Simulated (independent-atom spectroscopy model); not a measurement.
Peak areas are calculated for a homogeneous solid (computed cross sections, dipole angular factors, TPP-2M paths, tabulated binding energies of the elements, no chemical shifts). The TPP-2M gap parameter is set to 0, which shortens the paths if the solid is an insulator. Listed are full shells bound by more than 14 eV, with kinetic energy above 150 eV and area above 1 % of the strongest (a doublet is listed only if both partners pass the cuts on binding and kinetic energy, and then whole if its stronger partner passes 1 %); Auger lines and the 2s levels of N, O and F are left out, and shallow levels are bands in real solids. Conditions: photon energy 1486.7 eV, 54.7° between source and analyser; density 13.165 g/cm³.

Problem. Which composition gives this spectrum?

| binding energy (eV) | relative intensity |
| --- | --- |
| 14.2 | 52.3 |
| 15.9 | 41.2 |
| 29.9 | 8.7 |
| 38.0 | 4.0 |
| 50.9 | 7.7 |
| 55.7 | 4.0 |
| 64.2 | 4.2 |
| 87.1 | 3.6 |
| 211.5 | 100.0 |
| 220.0 | 68.8 |
| 335.2 | 49.1 |
| 340.5 | 33.8 |
| 380.7 | 50.2 |
| 438.2 | 20.2 |
| 532.3 | 35.4 |
| 538.0 | 16.3 |
| 559.9 | 17.3 |
| 671.6 | 11.8 |

In this model the signal per atom, relative to the largest, is 1.00 for the peak at 211.5, 0.981 for the peak at 335.2.

A. HfPd₅
B. HfPd₂
C. HfPd₃
D. Hf₂Pd

Solution. D. Assignments: 14.2 Hf 4f7/2, 15.9 Hf 4f5/2, 29.9 Hf 5p3/2, 38.0 Hf 5p1/2, 50.9 Pd 4p3/2, 55.7 Pd 4p1/2, 64.2 Hf 5s, 87.1 Pd 4s, 211.5 Hf 4d5/2, 220.0 Hf 4d3/2, 335.2 Pd 3d5/2, 340.5 Pd 3d3/2, 380.7 Hf 4p3/2, 438.2 Hf 4p1/2, 532.3 Pd 3p3/2, 538.0 Hf 4s, 559.9 Pd 3p1/2, 671.6 Pd 3s. Intensity over signal per atom gives Hf 100.0/1.00 ≈ 100, Pd 49.1/0.981 ≈ 50, in the ratio 2 : 1.
